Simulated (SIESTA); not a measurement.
HfPbO3 in SIESTA: the effect of strain zz

Crystal: HfPbO3.

```
Pb Hf O
1.0
     4.15548    0.00000    0.00000
     0.00000    4.15548    0.00000
     0.00000    0.00000    3.98926
Pb Hf O
1 1 3
Direct
  0.00000 0.00000 0.00000
  0.50000 0.50000 0.50000
  0.50000 0.50000 0.00000
  0.50000 0.00000 0.50000
  0.00000 0.50000 0.50000
```

The cell comes from a database or a generator and needn't be the stable form of this composition.

The cell isn't the ideal one: cell strained along z.

Alike in all runs:

| Item | Value |
| --- | --- |
| Program | SIESTA 5.4.2 |
| Task | band structure |
| Functional | PBEsol |
| Potentials or basis | PseudoDojo 0.4 standard (PBEsol files) |
| Basis | DZP (energy shift 0.003 Ry; two zetas on semicore shells) |
| Grid cutoff | 800 Ry |
| Energy shift | 0.003 Ry |
| k mesh | 7 × 7 × 7 |
| Occupations | fermi-dirac, width 0.05 eV |
| Spin | no spin polarisation |

```csv
strain zz,pressure (GPa)
-0.04,4.3
-0.02,0.0
0,?
0.02,-6.5
0.04,-9.0
```

Question: What does the run with strain zz 0 give?

Answer: Pressure -3.5 GPa.

Worked out: A parabola through the other rows of the pressure, of slope -166 GPa per unit of strain zz there, gives -3.5 GPa, against the run's -3.5.

Caveats: short orbitals over semicore shells can move pressures by several GPa; the basis of atomic orbitals isn't converged, which shifts pressures, moduli and gaps.

Run times: 5 timed runs behind this (PBEsol band structure; inputs of 5 atoms) took 3.2 to 3.3 min of wall time each (median 3.3 min), on one thread of Intel Xeon Platinum 8259CL (Skylake/Cascade Lake). Launch command of the longest: `siesta < HfPbO3.fdf > HfPbO3.out 2>&1`. The hosts were shared, so the times are rough.
